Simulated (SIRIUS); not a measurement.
# GeSe (Fm-3m) in SIRIUS: notebook, part 4 of 4

SIRIUS 7.12.0. The steps go on from the part before.

### Step 8. Equation of state, PBEsol, 23.48 Å³/atom (volume scaled by 1.06)

The input, sirius.json:

```json
{
  "control": {
    "processing_unit": "cpu",
    "std_evp_solver_name": "lapack",
    "gen_evp_solver_name": "lapack",
    "verbosity": 2,
    "print_forces": false,
    "ortho_rf": true,
    "use_second_variation": true,
    "rmt_max": 3.0,
    "num_bands_to_print": 24,
    "save_wf": true
  },
  "parameters": {
    "electronic_structure_method": "full_potential_lapwlo",
    "xc_functionals": ["XC_GGA_X_PBE_SOL", "XC_GGA_C_PBE_SOL"],
    "core_relativity": "dirac",
    "valence_relativity": "iora",
    "num_fv_states": 29,
    "smearing": "fermi_dirac",
    "smearing_width": 0.0018374661,
    "pw_cutoff": 20,
    "gk_cutoff": 3.5,
    "lmax_apw": 10,
    "lmax_rho": 8,
    "lmax_pot": 8,
    "num_mag_dims": 0,
    "auto_rmt": 0,
    "ngridk": [8, 8, 8],
    "shiftk": [0, 0, 0],
    "num_dft_iter": 80,
    "energy_tol": 1e-07,
    "density_tol": 1e-05,
    "use_symmetry": true
  },
  "settings": {"tol_ne": 1e-10},
  "iterative_solver": {"type": "exact"},
  "mixer": {"type": "anderson", "beta": 0.5, "max_history": 8},
  "unit_cell": {
    "lattice_vectors": [[0.0, 5.4112975748, 5.4112975748], [5.4112975748, 0.0, 5.4112975748], [5.4112975748, 5.4112975748, 0.0]],
    "atom_types": ["Ge", "Se"],
    "atom_files": {"Ge": "Ge.json", "Se": "Se.json"},
    "atoms": {"Ge": [[0.0, 0.0, 0.0]], "Se": [[0.5, 0.5, 0.5]]}
  }
}
```

The input, Ge.json:

```json
{
  "name": "germanium",
  "symbol": "Ge",
  "number": 32,
  "mass": 72.64,
  "rmin": 1e-06,
  "rmt": 2.4,
  "nrmt": 800,
  "rinf": 16.93,
  "core": "1s2s2p",
  "valence": [
    {"basis": [{"enu": -0.04, "dme": 0, "n": 0, "auto": 0}, {"enu": -0.04, "dme": 1, "n": 0, "auto": 0}]},
    {"l": 0, "n": 1, "basis": [{"enu": -0.0347, "dme": 0, "n": 0, "auto": 0}]},
    {"l": 1, "n": 2, "basis": [{"enu": 0.06, "dme": 0, "n": 0, "auto": 0}]},
    {"l": 2, "n": 3, "basis": [{"enu": 0.06, "dme": 0, "n": 0, "auto": 0}]},
    {"l": 3, "n": 4, "basis": [{"enu": 0.06, "dme": 0, "n": 0, "auto": 0}]}
  ],
  "lo": [
    {
      "l": 0,
      "basis": [{"enu": -0.0347, "dme": 0, "n": 0, "auto": 0}, {"enu": -0.0347, "dme": 1, "n": 0, "auto": 0}]
    },
    {
      "l": 0,
      "basis": [{"enu": -0.0347, "dme": 1, "n": 0, "auto": 0}, {"enu": -0.0347, "dme": 2, "n": 0, "auto": 0}]
    },
    {
      "l": 0,
      "basis": [{"enu": -5.9405, "dme": 0, "n": 3, "auto": 1}, {"enu": -5.9405, "dme": 1, "n": 3, "auto": 1}]
    },
    {
      "l": 0,
      "basis": [{"enu": -0.0347, "dme": 0, "n": 0, "auto": 0}, {"enu": 2.0486, "dme": 0, "n": 0, "auto": 0}]
    },
    {"l": 1, "basis": [{"enu": 0.06, "dme": 0, "n": 0, "auto": 0}, {"enu": 0.06, "dme": 1, "n": 0, "auto": 0}]},
    {
      "l": 1,
      "basis": [{"enu": -4.0266, "dme": 0, "n": 3, "auto": 1}, {"enu": -4.0266, "dme": 1, "n": 3, "auto": 1}]
    },
    {
      "l": 1,
      "basis": [{"enu": -4.0266, "dme": 1, "n": 3, "auto": 1}, {"enu": 0.06, "dme": 0, "n": 0, "auto": 0}]
    },
    {"l": 1, "basis": [{"enu": 0.06, "dme": 0, "n": 0, "auto": 0}, {"enu": 3.2544, "dme": 0, "n": 0, "auto": 0}]},
    {"l": 2, "basis": [{"enu": 0.06, "dme": 0, "n": 0, "auto": 0}, {"enu": 0.06, "dme": 1, "n": 0, "auto": 0}]},
    {
      "l": 2,
      "basis": [{"enu": -0.8792, "dme": 0, "n": 3, "auto": 1}, {"enu": -0.8792, "dme": 1, "n": 3, "auto": 1}]
    },
    {
      "l": 2,
      "basis": [{"enu": -0.8792, "dme": 1, "n": 3, "auto": 1}, {"enu": 0.06, "dme": 0, "n": 0, "auto": 0}]
    },
    {"l": 2, "basis": [{"enu": 0.06, "dme": 0, "n": 0, "auto": 0}, {"enu": 3.6711, "dme": 0, "n": 0, "auto": 0}]},
    {"l": 3, "basis": [{"enu": 0.06, "dme": 0, "n": 0, "auto": 0}, {"enu": 0.06, "dme": 1, "n": 0, "auto": 0}]},
    {"l": 3, "basis": [{"enu": 0.06, "dme": 0, "n": 0, "auto": 0}, {"enu": 3.0808, "dme": 0, "n": 0, "auto": 0}]}
  ],
  "free_atom": [... radial grid and density of the free atom, the start of the SCF ...]
}
```

The input, Se.json:

```json
{
  "name": "selenium",
  "symbol": "Se",
  "number": 34,
  "mass": 78.96,
  "rmin": 1e-06,
  "rmt": 2.4,
  "nrmt": 800,
  "rinf": 13.6,
  "core": "1s2s2p3s",
  "valence": [
    {"basis": [{"enu": -0.04, "dme": 0, "n": 0, "auto": 0}, {"enu": -0.04, "dme": 1, "n": 0, "auto": 0}]},
    {"l": 0, "n": 1, "basis": [{"enu": -0.0883, "dme": 0, "n": 0, "auto": 0}]},
    {"l": 1, "n": 2, "basis": [{"enu": 0.06, "dme": 0, "n": 0, "auto": 0}]},
    {"l": 2, "n": 3, "basis": [{"enu": 0.06, "dme": 0, "n": 0, "auto": 0}]},
    {"l": 3, "n": 4, "basis": [{"enu": 0.06, "dme": 0, "n": 0, "auto": 0}]}
  ],
  "lo": [
    {
      "l": 0,
      "basis": [{"enu": -0.0883, "dme": 0, "n": 0, "auto": 0}, {"enu": -0.0883, "dme": 1, "n": 0, "auto": 0}]
    },
    {
      "l": 0,
      "basis": [{"enu": -0.0883, "dme": 1, "n": 0, "auto": 0}, {"enu": -0.0883, "dme": 2, "n": 0, "auto": 0}]
    },
    {
      "l": 0,
      "basis": [{"enu": -0.0883, "dme": 0, "n": 0, "auto": 0}, {"enu": 1.995, "dme": 0, "n": 0, "auto": 0}]
    },
    {"l": 1, "basis": [{"enu": 0.06, "dme": 0, "n": 0, "auto": 0}, {"enu": 0.06, "dme": 1, "n": 0, "auto": 0}]},
    {
      "l": 1,
      "basis": [{"enu": -5.3006, "dme": 0, "n": 3, "auto": 1}, {"enu": -5.3006, "dme": 1, "n": 3, "auto": 1}]
    },
    {
      "l": 1,
      "basis": [{"enu": -5.3006, "dme": 1, "n": 3, "auto": 1}, {"enu": 0.06, "dme": 0, "n": 0, "auto": 0}]
    },
    {"l": 1, "basis": [{"enu": 0.06, "dme": 0, "n": 0, "auto": 0}, {"enu": 3.2544, "dme": 0, "n": 0, "auto": 0}]},
    {"l": 2, "basis": [{"enu": 0.06, "dme": 0, "n": 0, "auto": 0}, {"enu": 0.06, "dme": 1, "n": 0, "auto": 0}]},
    {
      "l": 2,
      "basis": [{"enu": -1.6595, "dme": 0, "n": 3, "auto": 1}, {"enu": -1.6595, "dme": 1, "n": 3, "auto": 1}]
    },
    {
      "l": 2,
      "basis": [{"enu": -1.6595, "dme": 1, "n": 3, "auto": 1}, {"enu": 0.06, "dme": 0, "n": 0, "auto": 0}]
    },
    {"l": 2, "basis": [{"enu": 0.06, "dme": 0, "n": 0, "auto": 0}, {"enu": 3.6711, "dme": 0, "n": 0, "auto": 0}]},
    {"l": 3, "basis": [{"enu": 0.06, "dme": 0, "n": 0, "auto": 0}, {"enu": 0.06, "dme": 1, "n": 0, "auto": 0}]},
    {"l": 3, "basis": [{"enu": 0.06, "dme": 0, "n": 0, "auto": 0}, {"enu": 3.0808, "dme": 0, "n": 0, "auto": 0}]}
  ],
  "free_atom": [... radial grid and density of the free atom, the start of the SCF ...]
}
```

The input, sirius_start.json:

```json
{
  "control": {
    "processing_unit": "cpu",
    "std_evp_solver_name": "lapack",
    "gen_evp_solver_name": "lapack",
    "verbosity": 1,
    "print_forces": false,
    "ortho_rf": true,
    "use_second_variation": true,
    "rmt_max": 3.0,
    "num_bands_to_print": 24,
    "save_wf": false
  },
  "parameters": {
    "electronic_structure_method": "full_potential_lapwlo",
    "xc_functionals": ["XC_LDA_X", "XC_LDA_C_PW"],
    "core_relativity": "dirac",
    "valence_relativity": "iora",
    "num_fv_states": 29,
    "smearing": "fermi_dirac",
    "smearing_width": 0.0055123983,
    "pw_cutoff": 20,
    "gk_cutoff": 2.8,
    "lmax_apw": 10,
    "lmax_rho": 8,
    "lmax_pot": 8,
    "num_mag_dims": 0,
    "auto_rmt": 0,
    "ngridk": [3, 3, 3],
    "shiftk": [0, 0, 0],
    "num_dft_iter": 30,
    "energy_tol": 0.01,
    "density_tol": 0.05,
    "use_symmetry": true
  },
  "settings": {"tol_ne": 1e-10},
  "iterative_solver": {"type": "exact"},
  "mixer": {"type": "anderson", "beta": 0.5, "max_history": 8},
  "unit_cell": {
    "lattice_vectors": [[0.0, 5.4112975748, 5.4112975748], [5.4112975748, 0.0, 5.4112975748], [5.4112975748, 5.4112975748, 0.0]],
    "atom_types": ["Ge", "Se"],
    "atom_files": {"Ge": "Ge.json", "Se": "Se.json"},
    "atoms": {"Ge": [[0.0, 0.0, 0.0]], "Se": [[0.5, 0.5, 0.5]]}
  }
}
```

On the command line:

```bash
$ OMP_NUM_THREADS=1 sirius.scf --input=sirius_start.json --output=start.json
$ OMP_NUM_THREADS=1 sirius.scf --input=sirius.json --output=output.json --task=1
```

Run time: 44 s. Hardware: 1 thread of Arm Neoverse V2, shared host; peak memory 0.46 GiB.

Results (log left out):

- Free energy: -123162.6774 eV
- Band gap on the k mesh: 0.02 eV, direct
- All electrons inside the program's atomic spheres: Se 32.41; Ge 30.21 (radii Ge 2.4, Se 2.4 bohr)

### Step 9. Equation of state, PBEsol

Potentials or basis: all-electron FP-LAPW, apw+lo standard.

No new run: the results of the series are fitted here.

Results:

```yaml
Equilibrium_volume: "21.50 Å³/atom (rough: see the caveat)"
Bulk_modulus: 64 GPa (rough)
```

Energy against volume, from the lowest point:
| volume (Å³/atom) | energy (meV/atom) |
| --- | --- |
| 20.822 | 4.02 |
| 21.265 | 0.18 |
| 21.708 | 0.00 |
| 22.151 | 3.49 |
| 22.594 | 10.13 |
| 23.037 | 19.98 |
| 23.481 | 32.40 |

Caveat: the fit is doubtful: noisy points or a state that changes with volume.
